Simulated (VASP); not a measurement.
Crystal: Bi2Ru2O7.

```xyz
22
Lattice="0.0000 5.1405 5.1405 5.1405 0.0000 5.1405 5.1405 5.1405 0.0000" Properties=species:S:1:pos:R:3 pbc="T T T"
Bi    3.8554    3.8554    6.4257
Bi    3.8554    6.4257    3.8554
Bi    6.4257    3.8554    3.8554
Bi    6.4257    6.4257    6.4257
Ru    3.8554    3.8554    1.2851
Ru    3.8554    1.2851    3.8554
Ru    1.2851    3.8554    3.8554
Ru    1.2851    1.2851    1.2851
O     7.7108    7.7108    7.7108
O     5.1405    5.1405    5.1405
O     2.5703    0.4753    2.5703
O     5.1405    8.1861    5.1405
O     2.5703    2.5703    0.4753
O     0.4753    2.5703    2.5703
O     4.6652    2.5703    2.5703
O     2.5703    2.5703    4.6652
O     2.5703    4.6652    2.5703
O     8.1861    5.1405    5.1405
O     2.0950    5.1405    5.1405
O     5.1405    2.0950    5.1405
O     5.1405    5.1405    8.1861
O     5.1405    5.1405    2.0950
```

The cell is a database's computed one.

| Item | Value |
| --- | --- |
| Program | VASP 6.6.1 |
| Task | relaxation of cell and atoms |
| Functional | LDA |
| Potentials or basis | VASP PAW LDA potentials, release 64 (Bi_d, Ru_pv, O) |
| Cutoff | 600 eV |
| k mesh | 6 × 6 × 6 |
| Occupations | methfessel-paxton, width 0.1 eV |
| Spin | no spin polarisation |

At the start: pressure -7.0 GPa; volume 12.35 Å³/atom.

Task: Where does the relaxation end?

Result: Over 3 steps the energy falls by 9.3 meV/atom and the volume is 11.95 Å³/atom (-3.2 %); space group Fd-3m (No. 227, to 0.05 Å).

Step by step:
| step | energy change (eV) | largest force (eV/Å) | pressure (GPa) | volume (Å³) |
| --- | --- | --- | --- | --- |
| 1 | 0.0000 | 0.2110 | -7.04 | 271.68 |
| 2 | 0.2361 | 0.3429 | 11.99 | 250.89 |
| 3 | -0.2049 | 0.0064 | -0.12 | 262.98 |

Final structure:
```
Bi Ru O
1.0
     0.00000    5.08507    5.08507
     5.08507    0.00000    5.08507
     5.08507    5.08507    0.00000
Bi Ru O
4 4 14
Direct
  0.62500 0.62500 0.12500
  0.62500 0.12500 0.62500
  0.12500 0.62500 0.62500
  0.62500 0.62500 0.62500
  0.12500 0.12500 0.62500
  0.12500 0.62500 0.12500
  0.62500 0.12500 0.12500
  0.12500 0.12500 0.12500
  0.75000 0.75000 0.75000
  0.50000 0.50000 0.50000
  0.04662 0.45338 0.04662
  0.79662 0.20338 0.79662
  0.04662 0.04662 0.45338
  0.45338 0.04662 0.04662
  0.04662 0.45338 0.45338
  0.45338 0.45338 0.04662
  0.45338 0.04662 0.45338
  0.20338 0.79662 0.79662
  0.79662 0.20338 0.20338
  0.20338 0.79662 0.20338
  0.79662 0.79662 0.20338
  0.20338 0.20338 0.79662
```

Timing: the LDA cell relaxation behind this (22 atoms in its input) took 4.6 min on 8 MPI ranks of Intel Xeon 6975P-C (Granite Rapids). Launch command: `mpirun -np 8 vasp_std > vasp.out`. The host was shared, so the time is rough.
